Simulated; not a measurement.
Write the native input for the program that does the following.

```yaml
Task: single point
Functional: PBE
Potentials_or_basis: built-in PAW
Cutoff: "420 eV (not typed: the program's choice for these potentials)"
k_mesh: 9 × 9 × 8
Occupations: gaussian, width 0.021 eV
Spin: collinear spin, ferromagnetic start
Starting_moments: "[0.0, 4.0] μB"
```

The system is MnPd.

```
Pd Mn
1.0
     2.87700    0.00000    0.00000
     0.00000    2.87700    0.00000
     0.00000    0.00000    3.58500
Pd Mn
1 1
Direct
  0.50000 0.50000 0.50000
  0.00000 0.00000 0.00000
```

These files were run (other wordings do the same):

input.yaml

```yaml
crystal:
  lattice:
    - [2.877, 0.0, 0.0]
    - [0.0, 2.877, 0.0]
    - [0.0, 0.0, 3.585]
  atoms:
    - { symbol: Pd, position: [0.5, 0.5, 0.5] }
    - { symbol: Mn, position: [0.0, 0.0, 0.0], spin: 4.0 }
hamiltonian:
  xc: pbe
  pseudopotentials: { kind: paw }
magnetization:
  spin_polarized: true
kpoints:
  mp_grid: { grid: [9, 9, 8] }
scf:
  occupations: { method: gaussian, width: 0.021 }
output:
  forces: true
  stress: true
  eigenvalues: true
```

Potentials or basis: built-in PAW.

Launch:

```console
$ dft run input.yaml --threads 2 --pin off --max-ram 5632MiB --backend cpu --events-out ev --progress --plain --runs-dir out
```

Results of the run:

```
Pressure               : 3.0 GPa
Band gap on the k mesh : none (metal or under the smearing width)
Net moment             : 4.36 μB per cell
Absolute moment        : 4.47 μB per cell
Site moments           : Pd +0.35; Mn +3.90 μB
```

Wall time 2.3 s on 2 threads of Intel(R) Xeon(R) 6975P-C (Granite Rapids) (shared host), peak memory 0.42 GiB.
